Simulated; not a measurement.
NbPd3 under pressure: fit and missing row

NbPd3, I4/mmm, a = 3.877 Å, c = 7.966 Å. The structure is a COD entry; whether it is the stable form wasn't checked. The program: PBEsol, PAW, 420 eV, Γ-centred 16×16×16 mesh on 4 atoms, Gaussian smearing 0.10 eV; no spin polarisation. Cell and atoms are relaxed at each pressure, and no other structure is tried, so the rows at high pressure may lie past a change of phase.

| V (Å³/atom) | P (GPa) |
| --- | --- |
| 11.928 | 89.98 |
| 12.867 | 49.97 |
| 13.704 | 24.99 |
| ? | 12.00 |
| 14.716 | 4.05 |
| 14.906 | 0.98 |
| 14.971 | -0.02 |
| 15.037 | -1.02 |

Problem. Take V0 = 14.971 Å³/atom, count pressures from its P0 = -0.02 GPa, fit the third-order Birch–Murnaghan form to the other rows, and predict the missing volume.

Solution. With the Eulerian strain f = ½[(V0/V)^(2/3) − 1] and y = (P − P0)/[3f(1 + 2f)^(5/2)], the form is the line y = B0 + 1.5 B0 (B0′ − 4) f. Rows (f, y): 0.08178, 251.2; 0.05312, 243.7; 0.03036, 237.0; 0.00576, 228.9; 0.00145, 228.2; -0.00146, 230.0. Means f = 0.02850, y = 236.50; Σ(Δf)² = 0.005595, ΣΔfΔy = 1.553; the slope is their ratio. y = 228.6 + 277.7 f GPa, so B0 = 228.6 GPa and B0′ = 4 + 2 × (277.7)/(3 × 228.6) = 4.81. P = 12.00 GPa is met at f = 0.01590 (y = 233.02), so V = V0 (1 + 2f)^(−3/2) = 14.284 Å³/atom. The run gave 14.283 Å³/atom, so the fit is 0.001 Å³/atom too high, within the rms miss on the fitted rows (0.001 Å³/atom).

Timing: 8 of the runs behind this (inputs of 4 atoms) took 59 s to 2.4 min of wall time each (median 1.8 min), on one thread of Arm Neoverse V2 or Intel Xeon Platinum 8488C (Sapphire Rapids). For example: PBEsol cell relaxation, 2.4 min. Launch command of the longest: `dft run input.yaml --threads 1 --pin off --max-ram 3072MiB --backend cpu --events-out ev --progress --plain --runs-dir out`. The hosts were shared, and the program was a development build.
